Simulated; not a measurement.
The system is YSb2.

```
Sb Y
1.0
     1.80125   -3.18501    0.00000
     1.80125    3.18501    0.00000
     0.00000    0.00000    7.51645
Sb Y
2 1
Direct
  0.00000 0.50000 0.32623
  0.50000 0.00000 0.67376
  0.00000 0.00000 0.00000
```

The cell comes from a database or a generator and needn't be the stable form of this composition.

Program: an electronic-structure code. Alike in all runs: task band structure; potentials or basis built-in PAW; no spin polarisation; cell as given; k mesh 9 × 9 × 4; cutoff (eV) 420; smearing fermi-dirac 0.05 eV.

Q: Order these runs on this cell by their pressure, lowest first.
A. level PBE+U; U Y d U = 5 eV; hubbard projectors ortho-atomic (the default); double counting fll (the default)
B. level PBE+U; U Y d U = 3 eV; hubbard projectors ortho-atomic (the default); double counting fll (the default)
C. level PBE
D. level PBE+U; U Y d U = 8 eV; hubbard projectors ortho-atomic (the default); double counting fll (the default)

A: C (-0.1 GPa), B (2.4 GPa), A (4.4 GPa), D (8.1 GPa).

Caveats: U without spin polarisation on a metal has little footing (some runs); the U is typed as a test and isn't derived for this compound (some runs).

Wall times with 3 atoms in the input: PBE+U band structure (3 runs), 22 s each; PBE band structure, 24 s. They ran on 2 threads of Arm Neoverse V1. The times give a sense of scale, and aren't a controlled comparison. The hosts were shared, so the times are rough. The program was a development build.
